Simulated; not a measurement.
Crystal: HfRh3.

```
Hf Rh
1.0
     3.91100    0.00000    0.00000
     0.00000    3.91100    0.00000
     0.00000    0.00000    3.91100
Hf Rh
1 3
Direct
  0.00000 0.00000 0.00000
  0.50000 0.50000 0.00000
  0.50000 0.00000 0.50000
  0.00000 0.50000 0.50000
```

```yaml
Program: an electronic-structure code
Task: single point
Functional: PBE
Potentials_or_basis: built-in PAW
Cutoff: "420 eV (not typed: the program's choice for these potentials)"
k_mesh: 7 × 7 × 7
Occupations: fermi-dirac, width 0.05 eV
Spin: no spin polarisation
```

On this cell: pressure 6.3 GPa; largest force zero by symmetry; band gap on the k mesh none (metal or under the smearing width).

The same run follows on a disturbed copy (atoms moved at random, drawn with an rms of 0.05 Å):

```xyz
4
Lattice="3.9110 0.0000 0.0000 0.0000 3.9110 0.0000 0.0000 0.0000 3.9110" Properties=species:S:1:pos:R:3 pbc="T T T"
Hf    0.0439   -0.0848   -0.0314
Rh    1.9159    1.9808   -0.0342
Rh    1.9217   -0.0235    1.9266
Rh    0.0679    1.9050    1.9497
```

Task: What does the disturbed cell give?

Result: The energy (extrapolated to zero smearing) moves by +31.6 meV/atom; pressure 7.8 GPa; largest force 1.275 eV/Å; band gap on the k mesh none (metal or under the smearing width).

Forces on the atoms (eV/Å):
```
Hf  -0.778  0.701  0.131
Rh   0.922 -0.865  0.168
Rh   0.819  0.090 -0.005
Rh  -0.962  0.074 -0.293
```

Stress tensor (GPa, compression positive):
```
 7.81 -1.07  0.37
-1.07  7.94  0.04
 0.37  0.04  7.63
```

Run times: of two timed runs behind this (PBE single point; inputs of 4 atoms), the shorter took 2.7 s of wall time and the longer 25 s, on 2 threads of Arm Neoverse V1. Launch command: `dft run input.yaml --threads 2 --pin off --max-ram 5120MiB --backend cpu --events-out ev --progress --plain --runs-dir out`. The hosts were shared, so the times are rough. The program was a development build.
